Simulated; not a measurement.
**Relaxing BaAsPt**

Theory: DFT PBE, scalar-relativistic, plane waves, PAW.

The start is a database structure of BaAsPt, space group P2_13 (No. 198).

The final relaxation ran on this input, with the default PAW datasets:

```yaml
crystal:
  lattice:
    - [6.78041633, 0.0, 0.0]
    - [0.0, 6.78041633, 0.0]
    - [0.0, 0.0, 6.78041633]
  atoms:
    - { symbol: Ba, position: [0.61215038, 0.38784962, 0.88784962] }
    - { symbol: Ba, position: [0.38784962, 0.88784962, 0.61215038] }
    - { symbol: Ba, position: [0.11215038, 0.11215038, 0.11215038] }
    - { symbol: Ba, position: [0.88784962, 0.61215038, 0.38784962] }
    - { symbol: As, position: [0.16957187, 0.33042813, 0.66957187] }
    - { symbol: As, position: [0.66957187, 0.16957187, 0.33042813] }
    - { symbol: As, position: [0.33042813, 0.66957187, 0.16957187] }
    - { symbol: As, position: [0.83042813, 0.83042813, 0.83042813] }
    - { symbol: Pt, position: [0.59663767, 0.90336233, 0.09663767] }
    - { symbol: Pt, position: [0.09663767, 0.59663767, 0.90336233] }
    - { symbol: Pt, position: [0.40336233, 0.40336233, 0.40336233] }
    - { symbol: Pt, position: [0.90336233, 0.09663767, 0.59663767] }
basis:
  ecutwfc: 420
kpoints:
  mp_grid: { grid: [6, 6, 6] }
hamiltonian:
  xc: pbe
scf:
  occupations: { method: gaussian, width: 0.1 }
output:
  forces: true
  stress: true
  eigenvalues: true
  write_density: true
  write_potential: true
  elf: true
  volumetric_format: npy
relax:
  adjacent_minimum: "off"
  f_tol: 0.01
  max_steps: 80
  cell: { stress_tol: 0.05 }
```

Launched as:

```bash
dft run input.yaml --threads 1 --pin off --max-ram 2560MiB --backend cpu --events-out ev --progress --plain --runs-dir out
```

The run took 16 min on 1 thread of AMD EPYC (Zen 3), with other jobs on the host, peak memory 0.93 GiB.

The program printed at the end:

```
SCF converged after 6 iterations
Free energy (F): -93326.928285 eV
Harris-Foulkes:  -93326.928285 eV  (|F-HF|=5.82e-11)
Internal energy: -93326.910687 eV  (E = F + TS)
E sigma→0 (E₀):  -93326.919486 eV
Entropy (-TS):   -0.017598 eV (-1.467 meV/atom)
Fermi energy:    12.215951 eV
--- Per-component energies (eV) ---
  E_band       = -2195.328928
  E_kinetic    = 3647.426824
  E_local      = -20055.925862  (includes V_loc(G=0)·N_el)
  E_nonlocal   = -1651.453072
  E_hartree    = 9162.173370
  E_xc         = -2041.410109
  E_vxc        = -2077.872148  (∫ρ·V_xc dr)
  E_paw        = -66066.994402  (= ΣΔE_a)
  E_vpaw       = -381.852754  (= ΣTr[D̂ρ^β])
  E_aug_tail   = 0.000777  (compensation charges beyond the density's cutoff)
  E_ewald      = -16320.728212
  E_smearing   = -0.017598  (= −TS)
  E_closure    = 0.000000  (closes the sum)
  Σ components = -93326.928285   (vs F -93326.928285, Δ=0.00e0)
--- Forces (eV/Å), atoms counted from 1 ---
  atom   1  Ba    -0.00476712     0.00476712     0.00476712
  atom   2  Ba     0.00476712     0.00476712    -0.00476712
  atom   3  Ba    -0.00476712    -0.00476712    -0.00476712
  atom   4  Ba     0.00476712    -0.00476712     0.00476712
  atom   5  As    -0.00272318     0.00272318    -0.00272318
  atom   6  As    -0.00272318    -0.00272318     0.00272318
  atom   7  As     0.00272318    -0.00272318    -0.00272318
  atom   8  As     0.00272318     0.00272318     0.00272318
  atom   9  Pt    -0.00059773     0.00059773    -0.00059773
  atom  10  Pt    -0.00059773    -0.00059773     0.00059773
  atom  11  Pt     0.00059773     0.00059773     0.00059773
  atom  12  Pt     0.00059773    -0.00059773    -0.00059773
  max |Σ_I F_I| component: 8.72e-17 eV/Å
--- Stress (GPa, compression-positive) ---
       -0.005399       0.000000       0.000000
        0.000000      -0.005399       0.000000
        0.000000       0.000000      -0.005399
  P = ⅓ Tr σ = -0.0054 GPa (-0.054 kbar)
--- Relaxed structure (3 steps of the walk, 3 accepted, 1 SCFs on fresh bases) ---
  F+E_penalty+E_count = -93326.92828483 eV   max|allowed force component| = 4.767e-3 eV/Å   (the final SCF, on the basis selected at the relaxed cell)
  cell:  # Å, volume = 315.2437 Å³
    - [6.805847, 0.000000, 0.000000]
    - [0.000000, 6.805847, 0.000000]
    - [0.000000, 0.000000, 6.805847]
  atoms:
    - { symbol: Ba, position: [0.610871, 0.389129, 0.889129] }
    - { symbol: Ba, position: [0.389129, 0.889129, 0.610871] }
    - { symbol: Ba, position: [0.110871, 0.110871, 0.110871] }
    - { symbol: Ba, position: [0.889129, 0.610871, 0.389129] }
    - { symbol: As, position: [0.171909, 0.328091, 0.671909] }
    - { symbol: As, position: [0.671909, 0.171909, 0.328091] }
    - { symbol: As, position: [0.328091, 0.671909, 0.171909] }
    - { symbol: As, position: [0.828091, 0.828091, 0.828091] }
    - { symbol: Pt, position: [0.595846, 0.904154, 0.095846] }
    - { symbol: Pt, position: [0.095846, 0.595846, 0.904154] }
    - { symbol: Pt, position: [0.404154, 0.404154, 0.404154] }
    - { symbol: Pt, position: [0.904154, 0.095846, 0.595846] }
```

Total energies depend on the potentials used, so only differences within one code and one set of settings carry meaning.

The result has space group P2_13 (No. 198). Around Ba lie 4 As at 3.33–3.36 Å and 7 Pt at 3.46–3.78 Å (next As at 4.12 Å); As is coordinated by 3 Pt at 2.47 Å; Pt has 3 As at 2.47 Å.

Against the elements it lies at -1.01 eV/atom. Formation energies are uncorrected and refer to the elements' standard structures at the same level.

The k mesh leaves about 4 meV/atom of noise in metals. Spin–orbit coupling is left out.

Symmetry constrained the relaxation, so the result can be a saddle point.